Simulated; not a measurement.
# Calculated quadrupolar parameters for Sr3As2O8

The cell is a computed structure from the Materials Project (it need not be an observed phase).

```cif
data_Sr3As2O8
_symmetry_space_group_name_H-M 'R-3m:H'
_symmetry_Int_Tables_number 166
_cell_length_a 5.5967
_cell_length_b 5.5967
_cell_length_c 20.0986
_cell_angle_alpha 90.000
_cell_angle_beta 90.000
_cell_angle_gamma 120.000
loop_
_atom_site_label
_atom_site_type_symbol
_atom_site_symmetry_multiplicity
_atom_site_Wyckoff_symbol
_atom_site_fract_x
_atom_site_fract_y
_atom_site_fract_z
Sr1 Sr 3 a 0.0000 0.0000 0.0000
Sr2 Sr 6 c 0.0000 0.0000 0.2030
As As 6 c 0.0000 0.0000 0.5937
O6 O 18 h 0.8346 0.1654 0.4345
O8 O 6 c 0.0000 0.0000 0.6775
```

One atom of each set is listed; the run and its k-mesh use a cell of 13 atoms with edges of 7.44, 7.44, 7.44 Å.

Method: Kohn–Sham DFT, PBE, plane waves and PAW, scalar-relativistic, 420 eV cutoff, Γ-centred 5×5×5 k-points, Fermi–Dirac smearing 0.02 eV.

C_Q = eQV_zz/h, which is 24.18 MHz for Q = 1 b and V_zz = 10²¹ V/m²; η = (V_xx − V_yy)/V_zz.

⁸⁷Sr: I = 9/2, Q = 305.0 mb; 75As: I = 3/2, Q = 311.0 mb; O-17: I = 5/2, Q = -25.58 mb. Q values from Pyykkö, Mol. Phys. 116, 1328 (2018).

Question: Which values are expected at the nuclei?

Answer: 

```json
{"site": "Sr1", "atoms": "1", "first shell": "6 O at 2.61 Å", "V_xx, V_yy, V_zz (10²¹ V/m²)": "5.45, 5.45, -10.90", "η": "0.00", "C_Q (MHz)": "-80.4"}
{"site": "Sr2", "atoms": "2", "first shell": "10 O at 2.40–2.86 Å", "V_xx, V_yy, V_zz (10²¹ V/m²)": "3.68, 3.68, -7.35", "η": "0.00", "C_Q (MHz)": "-54.2"}
{"site": "As", "atoms": "2", "first shell": "4 O at 1.69–1.70 Å", "V_xx, V_yy, V_zz (10²¹ V/m²)": "0.72, 0.72, -1.43", "η": "0.00", "C_Q (MHz)": "-10.8"}
{"site": "O6", "atoms": "6", "first shell": "1 As at 1.70 Å; also 4 Sr at 2.61–2.86 Å", "V_xx, V_yy, V_zz (10²¹ V/m²)": "-4.73, -6.90, 11.63", "η": "0.19", "C_Q (MHz)": "-7.20"}
{"site": "O8", "atoms": "2", "first shell": "1 As at 1.69 Å; also 4 Sr at 2.40–3.24 Å", "V_xx, V_yy, V_zz (10²¹ V/m²)": "-6.08, -6.08, 12.16", "η": "0.00", "C_Q (MHz)": "-7.52"}
```

An axis of threefold or higher order runs through Sr1, Sr2, As and O8, so V_zz lies along it and η is zero. At O6 V_zz points along its bond to As (within 1°).

The largest force is 0.4 eV/Å, so the atoms aren't at the calculated equilibrium and relaxing them would move these values. Without spin–orbit coupling (the program notes it for Sr) the gradients can shift by some per cent, and by up to a factor of two, as the program warns.

Hardware: 1 thread of AMD EPYC 9R45 (Zen 5) (x86_64; 90 cores open to the job, memory cap 2.5 GiB, no GPU), a shared host with a load of 0.5 a core. Wall time 8.2 s, CPU time 8 s, peak memory 0.7 GiB.
